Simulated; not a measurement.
The system is In2SbAs.

```xyz
4
Lattice="2.2698 1.3105 7.4014 -2.2698 1.3105 7.4014 0.0000 -2.6210 7.4014" Properties=species:S:1:pos:R:3 pbc="T T T"
Sb    0.0000    0.0000   13.8707
In    0.0000    0.0000   10.9940
In    0.0000    0.0000    0.1090
As    0.0000    0.0000    2.7814
```

The cell comes from a database or a generator and needn't be the stable form of this composition.

Base run:

| Property | Result |
| --- | --- |
| Program | unnamed code |
| Functional | PBEsol |
| Potentials or basis | all-electron LAPW, scalar-relativistic |
| Cutoff | 268 eV |
| Density cutoff | 1071 eV |
| Basis error allowed | 0.001 eV/atom |
| k mesh | 7 × 7 × 7 |
| Occupations | fermi-dirac, width 0.05 eV |
| Spin | no spin polarisation |

Its results: pressure -2.2 GPa; largest force 0.027 eV/Å.

Q: The run is repeated on the same cell with these changes: functional from PBEsol to LDA; basis error allowed from 0.001 eV/atom to 0.002 eV/atom. What comes out?

A: Pressure -3.5 GPa; largest force 0.035 eV/Å.

Not every run made on this cell is shown here.

Wall time of the runs with 4 atoms in the input: PBEsol single point, 76 s; LDA band structure, 1.7 min. They ran on 2 threads of AMD EPYC 7R43 (Zen 3). This isn't a like-for-like benchmark. The hosts were shared with other jobs. The program was a development build.
